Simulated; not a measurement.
NbNO: energy from the work of forces and stress

```
Nb N O
1.0
     4.97000    0.00000    0.00000
     0.00000    5.03300    0.00000
    -0.92228    0.00000    5.11045
Nb N O
4 4 4
Direct
  0.29110 0.04720 0.21510
  0.70890 0.54720 0.28490
  0.70890 0.95280 0.78490
  0.29110 0.45280 0.71510
  0.44020 0.75460 0.47820
  0.55980 0.25460 0.02180
  0.55980 0.24540 0.52180
  0.44020 0.74540 0.97820
  0.06360 0.32440 0.34760
  0.93640 0.82440 0.15240
  0.93640 0.67560 0.65240
  0.06360 0.17560 0.84760
```

The calculation used DFT PBE, scalar-relativistic, plane waves, PAW.

Cutoff 420 eV; k points 6×6×6 on the computed 12-atom cell (Γ-centred); Gaussian smearing, width 0.02 eV; no spin polarisation.

At the start the stress (GPa, compression positive, xx yy zz yz xz xy) is 6.10 4.59 4.51 0.00 0.93 0.00 and the forces (eV/Å) are Nb1 (0.67, 0.00, 0.41); Nb2 (-0.67, 0.00, -0.41); Nb3 (-0.67, 0.00, -0.41); Nb4 (0.67, 0.00, 0.41); N5 (0.05, 0.14, -0.03); N6 (-0.05, 0.14, 0.03); N7 (-0.05, -0.14, 0.03); N8 (0.05, -0.14, -0.03); O9 (-0.20, 0.03, -0.08); O10 (0.20, 0.03, 0.08); O11 (0.20, -0.03, 0.08); O12 (-0.20, -0.03, -0.08). Each variant moves atoms by u and then strains the cell by ε, so an atom ends at (r + u)(1 + ε); shears are tensor components, each standing twice in ε. The starting volume is 127.83 Å³.

Variant 1: strain (xx yy zz yz xz xy, %) 3.26 -0.87 0.47 -1.40 -0.31 3.00, moves (Å) Nb1 (0.042, -0.011, 0.014); Nb2 (-0.027, -0.011, -0.015); Nb3 (0.002, 0.027, -0.009); Nb4 (-0.013, 0.011, -0.009); N5 (-0.005, 0.013, -0.023); N6 (0.015, -0.035, -0.022); N7 (0.004, 0.007, 0.008); N8 (-0.002, 0.023, 0.019); O9 (-0.009, -0.023, 0.020); O10 (-0.019, 0.006, 0.006); O11 (0.020, 0.000, 0.026); O12 (-0.006, -0.005, -0.016). There the stress is -6.73 4.32 -0.62 3.75 -0.67 -10.79 GPa and the forces (eV/Å) are Nb1 (-0.49, 0.27, -0.61); Nb2 (0.55, 0.35, -0.57); Nb3 (-0.06, -0.44, 0.48); Nb4 (0.29, -0.55, 0.93); N5 (0.02, -0.20, 0.83); N6 (-0.85, 0.82, 0.68); N7 (0.11, 0.18, -0.62); N8 (0.56, -0.63, -0.86); O9 (-0.16, 0.24, -0.05); O10 (-0.20, -0.39, 0.15); O11 (-0.23, 0.01, -0.50); O12 (0.45, 0.34, 0.13).

Variant 2: strain (xx yy zz yz xz xy, %) 0.99 1.17 0.07 0.12 -1.00 -0.18, moves (Å) Nb1 (0.111, 0.141, -0.049); Nb2 (-0.117, 0.024, 0.212); Nb3 (0.053, 0.033, -0.092); Nb4 (0.015, 0.002, -0.026); N5 (0.027, 0.052, -0.038); N6 (0.005, 0.021, -0.115); N7 (-0.037, -0.152, -0.076); N8 (0.064, 0.012, 0.094); O9 (-0.038, -0.145, 0.127); O10 (0.063, 0.084, 0.077); O11 (-0.065, -0.115, -0.138); O12 (-0.081, 0.043, 0.023). There the stress is 7.31 5.43 11.24 3.26 6.58 -1.65 GPa and the forces (eV/Å) are Nb1 (-3.10, -3.77, -1.78); Nb2 (1.28, -0.82, -6.89); Nb3 (-1.05, -1.61, 4.17); Nb4 (0.71, -0.21, 0.80); N5 (-1.42, -0.90, 1.62); N6 (-0.12, 0.58, 0.03); N7 (0.98, 3.96, 1.20); N8 (-0.11, -0.08, -1.93); O9 (-0.01, 1.13, -0.36); O10 (-0.56, -0.69, -1.03); O11 (2.54, 1.77, 4.45); O12 (0.85, 0.63, -0.29).

Variant 3: strain (xx yy zz yz xz xy, %) 3.02 2.40 1.99 -0.49 -1.00 -0.63, moves (Å) Nb1 (0.021, 0.055, -0.042); Nb2 (-0.052, -0.011, 0.019); Nb3 (-0.021, -0.055, 0.042); Nb4 (0.052, 0.011, -0.019); N5 (0.006, -0.035, -0.044); N6 (0.008, 0.005, -0.022); N7 (-0.006, 0.035, 0.044); N8 (-0.008, -0.005, 0.022); O9 (0.014, 0.008, -0.002); O10 (0.037, -0.068, 0.055); O11 (-0.014, -0.008, 0.002); O12 (-0.037, 0.068, -0.055). There the stress is -12.29 -14.57 -13.21 1.49 1.30 0.75 GPa and the forces (eV/Å) are Nb1 (-0.42, -0.35, 0.88); Nb2 (0.83, 0.39, -0.10); Nb3 (0.42, 0.35, -0.88); Nb4 (-0.83, -0.39, 0.10); N5 (0.24, 1.06, 0.70); N6 (-0.51, -0.06, 0.45); N7 (-0.24, -1.06, -0.70); N8 (0.51, 0.06, -0.45); O9 (0.13, -0.35, -0.14); O10 (-0.34, 0.67, -0.93); O11 (-0.13, 0.35, 0.14); O12 (0.34, -0.67, 0.93).

Variant 4: strain (xx yy zz yz xz xy, %) 6.99 -0.16 6.04 0.00 6.00 0.00, moves (Å) Nb1 (-0.001, -0.002, 0.019); Nb2 (0.001, -0.002, -0.019); Nb3 (0.001, 0.002, -0.019); Nb4 (-0.001, 0.002, 0.019); N5 (0.035, 0.008, 0.024); N6 (-0.035, 0.008, -0.024); N7 (-0.035, -0.008, -0.024); N8 (0.035, -0.008, 0.024); O9 (-0.004, 0.019, 0.007); O10 (0.004, 0.019, -0.007); O11 (0.004, -0.019, -0.007); O12 (-0.004, -0.019, 0.007). There the stress is -30.67 -12.55 -20.92 0.00 -6.58 0.00 GPa and the forces (eV/Å) are Nb1 (-0.02, 0.25, 0.10); Nb2 (0.02, 0.25, -0.10); Nb3 (0.02, -0.25, -0.10); Nb4 (-0.02, -0.25, 0.10); N5 (0.41, 0.20, -0.40); N6 (-0.41, 0.20, 0.40); N7 (-0.41, -0.20, 0.40); N8 (0.41, -0.20, -0.40); O9 (0.70, -0.78, -0.22); O10 (-0.70, -0.78, 0.22); O11 (-0.70, 0.78, 0.22); O12 (0.70, 0.78, -0.22).

Task: Estimate each change of free energy from forces and stresses by the trapezoid rule along the path (r + tu)(1 + tε), t from 0 to 1, and compare with the computed change.

Result: The derivative of the energy along the path is −F·u(1 + tε) for the atoms and −V σ(1 + tε)⁻¹ : ε for the cell, with F, σ and V taken at t (σ positive in compression; 1 eV/Å³ = 160.2 GPa). Averaging t = 0 and t = 1 gives, in meV per atom:
```
variant work on atoms work on cell sum computed
      1            7.1          27.9   34.9      37.4
      2          222.7          -4.1  218.6     209.3
      3           23.7          23.7   47.4      51.2
      4            0.2         112.9  113.1     139.0
```

The rule is exact for a quadratic energy surface and overshoots a term ct³ by c/2, so the difference between the last two columns measures the net anharmonic part along the path (terms of opposite sign can cancel, and the finite basis adds a little): 4 to 19 % here. The largest difference belongs to a path far outside the harmonic range.

Cost: 5 runs of about 3.3 core-minutes in all, on Intel Xeon 6975P-C (Granite Rapids) (shared hosts).